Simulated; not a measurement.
Write the native input for the program that does the following.

| Quantity | Value |
| --- | --- |
| Task | single point |
| Functional | PBEsol |
| Potentials or basis | built-in PAW |
| Cutoff | 420 eV (not typed: the program's choice for these potentials) |
| k mesh | 8 × 8 × 8 |
| Occupations | fermi-dirac, width 0.05 eV |
| Spin | no spin polarisation |

Crystal: PIr2.

```
Ir P
1.0
     0.00000    2.76750    2.76750
     2.76750    0.00000    2.76750
     2.76750    2.76750    0.00000
Ir P
2 1
Direct
  0.74930 0.74818 0.75971
  0.23767 0.25206 0.25920
  0.00720 0.99090 0.01268
```

The cell isn't the ideal one: atoms moved at random, drawn with an rms of 0.05 Å.

These files were run (other wordings do the same):

input.yaml

```yaml
crystal:
  lattice:
    - [0.0, 2.7675, 2.7675]
    - [2.7675, 0.0, 2.7675]
    - [2.7675, 2.7675, 0.0]
  atoms:
    - { symbol: Ir, position: [0.749302, 0.748176, 0.759709] }
    - { symbol: Ir, position: [0.237669, 0.252063, 0.259199] }
    - { symbol: P, position: [0.007198, -0.0091, 0.01268] }
hamiltonian:
  xc: pbesol
  pseudopotentials: { kind: paw }
kpoints:
  mp_grid: { grid: [8, 8, 8] }
scf:
  occupations: { method: fermi_dirac, width: 0.05 }
output:
  forces: true
  stress: true
  eigenvalues: true
```

Potentials or basis: built-in PAW.

The run is started by

```sh
$ dft run input.yaml --threads 2 --pin off --max-ram 5632MiB --backend cpu --events-out ev --progress --plain --runs-dir out
```

Results of the run:

```json
{
 "Pressure": "0.1 GPa",
 "Largest force": "0.759 eV/Å",
 "Band gap on the k mesh": "none (metal or under the smearing width)"
}
```

Caveat: the PAW data sets come from PBE, with cores solved anew for the run's functional, which leaves a small shift of forces and pressure.

It took 9.1 s on 2 threads of Arm Neoverse V2 (shared host), peak memory 0.5 GiB.
